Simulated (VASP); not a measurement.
Runs of VASP 6.6.1 on DyN. The structure is cubic, space group Fm-3m (No. 225). The conventional cell has a = 4.905 Å, b = 4.905 Å, c = 4.905 Å, α = 90.00°, β = 90.00°, γ = 90.00°. Dy (site symmetry m-3m) has 6 N at 2.45 Å as nearest neighbours. N (site symmetry m-3m) has 6 Dy at 2.45 Å as nearest neighbours. 

```csv
task,level,spin,cell,k mesh,cutoff (eV),smearing,gap on the mesh (eV),pressure (GPa),moment (μB),relaxed volume (Å³/atom)
band structure,PBE,"collinear, ferromagnetic start, SOC",as given,7 × 7 × 7,520,fermi-dirac 0.05 eV,-,(b),4.95,-
single point,PBE,"collinear, ferromagnetic start",as given,9 × 9 × 9,520,gaussian 0.019 eV,none,-1.3,5.02,-
relaxation of cell and atoms,PBEsol,"collinear, ferromagnetic start",relaxed,9 × 9 × 9,600,fermi-dirac 0.05 eV,none,-0.1,5.02,13.78
relaxation of cell and atoms,PBE,"collinear, ferromagnetic start",relaxed,9 × 9 × 9,600,fermi-dirac 0.05 eV,none,0.0,(a),14.65
band structure,PBEsol,"collinear, ferromagnetic start",as given,9 × 9 × 9,520,fermi-dirac 0.05 eV,-,-9.5,5.02,-
band structure,LDA,"collinear, ferromagnetic start",as given,9 × 9 × 9,520,fermi-dirac 0.05 eV,-,-14.0,5.00,-
band structure,PBE,"collinear, ferromagnetic start",as given,9 × 9 × 9,520,fermi-dirac 0.05 eV,-,-,5.02,-
```

Alike in all rows: potentials or basis VASP PAW PBE potentials, release 64 (Dy, N).

Question: Estimate the missing entries.

Answer: (a) 5.01; (b) -0.9.

Caveats: the magnetic or orbital state may not be the lowest; without U or exact exchange the f levels are misplaced, which can close gaps and shift moments and volumes; spin-orbit coupling is left out, which moves the levels of the heavy elements (some runs); the PAW data sets were made with another functional, which shifts forces and pressure a little (some runs).

A k mesh can miss the band edges, and rows without SOC leave out spin-orbit coupling on Dy.

A gap of «none» marks a metal or a gap under the smearing width.

Wall times with 2 atoms in the input: PBE single point, 1.9 min; PBE cell relaxation, 3.4 min; LDA band structure, 3.7 min; PBEsol band structure, 3.8 min; PBE band structure, 4.3 min; PBEsol cell relaxation, 9 min; PBE band structure with spin-orbit coupling, 12 min. They ran on one MPI rank of AMD EPYC 9R45 (Zen 5) or Intel Xeon 6975P-C (Granite Rapids). Launch command of the longest: `mpirun -np 1 vasp_ncl > vasp.out`. Each time covers all that its run computed. The hosts were shared, so the times are rough.
